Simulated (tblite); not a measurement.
Settings test, tblite on TlBiS$_{2}$

Simulated with tblite 0.8.0. This is a test of settings. The cell began as a measured structure and was relaxed with r2SCAN+rVV10 in plane waves (unnamed code). All runs are without spin polarisation.

It is trigonal, R-3m (No. 166); a = 4.097 Å, c = 22.046 Å in the conventional setting, 26.71 Å³ an atom. Around Tl lie 6 S at 3.17 Å; around Bi lie 6 S at 2.84 Å; around S lie 3 Bi at 2.84 Å and 3 Tl at 3.17 Å.

The base run uses GFN2-xTB on a cluster of 108 atoms.

```python
import json
from ase import Atoms
from ase.build import make_supercell
from ase.units import Bohr, GPa, Hartree
from tblite.interface import Calculator

atoms = Atoms(['Tl', 'Bi', 'S', 'S'],
              cell=[[2.04870643, 1.18282121, 7.34866288], [-2.04870643, 1.18282121, 7.34866288], [0.0, -2.36564241, 7.34866288]],
              scaled_positions=[[0.5, 0.5, 0.5], [0.0, 0.0, 0.0], [0.262236354, 0.262236354, 0.262236354], [0.737763646, 0.737763646, 0.737763646]],
              pbc=True)
cluster = make_supercell(atoms, [[3, -3, 0], [0, 3, -3], [1, 1, 1]])
calc = Calculator('GFN2-xTB', cluster.numbers, cluster.positions / Bohr, lattice=cluster.cell[:] / Bohr, periodic=cluster.pbc)
calc.set('temperature', 0.02 / Hartree)
calc.set('max-iter', 150)
res = calc.singlepoint()
levels = res.get('orbital-energies') * Hartree
nv = round(res.get('orbital-occupations').sum() / 2)
cells = len(cluster) // len(atoms)
out = {'energy_per_cell': res.get('energy') * Hartree / cells, 'homo': levels[nv - 1], 'lumo': levels[nv],
       'stress': (-res.get('virial') * Hartree / cluster.get_volume() / GPa).tolist(), 'charges': res.get('charges')[:len(atoms)].tolist(), 'electrons': 2 * nv / cells}
json.dump(out, open('results.json', 'w'))
for key, value in out.items():
    print(key, value)
```

Command: `python run.py`. It took 7.9 s on 1 thread of Arm Neoverse V1, with other jobs on the host, peak memory 0.15 GiB.

It converged with a gap of 1.10 eV and a pressure of -4.28 GPa (positive in compression). xTB was fitted to molecules, so gaps, charges and pressures of solids can be far off.

Each further run moved one setting: accuracy (scale of the thresholds); method (Hamiltonian); temperature (electronic temperature in eV); max-iter (limit on cycles); cluster (size of the cluster in conventional cells). Changes are from the base run, which isn't itself converged in every setting; energies of another Hamiltonian, functional, basis or charge aren't compared, and those at a high electronic temperature are mostly its entropy term.

| setting | how it ended | gap change (eV) | energy change (meV/atom) | pressure change (GPa) | time (s) |
| --- | --- | --- | --- | --- | --- |
| accuracy = 10.0 | converged | 0.00 | 0.0 | 0.00 | 6.9 |
| method = IPEA1-xTB | converged | -0.86 | – | -8.41 | 4.1 |
| temperature = 0.3 | converged | 0.03 | -4.5 | 0.16 | 8 |
| max-iter = 2 (poor on purpose) | not converged | – | – | – | 5.9 |
| cluster = 1x1x1 (poor on purpose) | converged | -0.79 | 2454.4 | 23.99 | 1.3 |

accuracy = 10.0 changes nothing that matters here. With max-iter = 2 the cycle ended unconverged.

The end of the log, shortened, for max-iter = 2:

```
------------------------------------------------------------
  cycle        total energy    energy error   density error
------------------------------------------------------------
      1     -282.0693645985  -2.8235468E+02   4.3120888E-01
      2     -288.2834724938  -6.2141079E+00   6.9180025E-02
------------------------------------------------------------
 total:                                   5.267 sec
tblite.exceptions.TBLiteRuntimeError: SCF not converged in 2 cycles
```

Spin-orbit coupling is left out; in compounds of Pb, Bi, Tl or Hg it can lower a gap by up to about 1 eV, split its edges or invert the bands.
